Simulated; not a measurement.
## LaS: levels along high-symmetry lines

```
La S
1.0
     4.07550    0.00000    0.00000
     0.00000    4.07550    0.00000
     0.00000    0.00000   10.60026
La S
2 2
Direct
  0.00000 0.50000 0.62159
  0.50000 0.00000 0.37841
  0.50000 0.00000 0.65456
  0.00000 0.50000 0.34544
```

Atoms are numbered in the order listed.

Structure from Materials Project entry mp-20215 (possibly hypothetical), not relaxed further.

No spin–orbit coupling, which matters for the heavy atoms here.

The calculation used DFT, LDA, all-electron LAPW, scalar-relativistic.

The runs use a Γ-centred 9×9×4 k mesh, Fermi–Dirac smearing of 0.05 eV, basis error target 0.5 meV/atom, no spin polarisation.

Points in fractions of the reciprocal vectors of this cell: Γ (0, 0, 0), X (0, 0.5, 0), M (0.5, 0.5, 0), Z (0, 0, 0.5), R (0, 0.5, 0.5), A (0.5, 0.5, 0.5). The path joins them by straight lines in the order Γ–X–M–Γ–Z–R–A–Z–X; legs that retrace an earlier one aren't tabulated. Energies are in eV from the Fermi level.

Question: Is there a gap?

Answer: none: bands cross the Fermi level, a metal.

Question: List the levels between -20 and 1 eV at the symmetry points.

Answer: 
Γ: -17.20, -16.84, -16.81 (×2), -16.56 (×2), -13.34, -13.12, -4.08, -3.56, -3.10 (×2), -2.84 (×2), -1.64, -0.36, 0.20, 0.95 (×2)
X: -17.66 (×2), -16.74 (×2), -16.60 (×2), -12.22 (×2), -5.16 (×2), -4.37 (×2), -3.89 (×2), 0.83 (×2)
M: -17.27 (×2), -16.92 (×2), -16.89 (×2), -13.19 (×2), -3.50 (×2), -3.42 (×2), -3.11 (×2), -1.00 (×2)
Z: -17.20, -16.84, -16.81 (×2), -16.56 (×2), -13.34, -13.12, -4.10, -3.55, -3.10 (×2), -2.84 (×2), -1.64, -0.36, 0.64, 0.95 (×2)
R: -17.66 (×2), -16.74 (×2), -16.60 (×2), -12.22 (×2), -5.16 (×2), -4.37 (×2), -3.89 (×2), 0.83 (×2)
A: -17.27 (×2), -16.92 (×2), -16.89 (×2), -13.19 (×2), -3.50 (×2), -3.42 (×2), -3.11 (×2), -1.00 (×2)

Cost: the run behind this (4 atoms in its input) took 42 s of wall time on one thread (processor not recorded). The program was a development build.
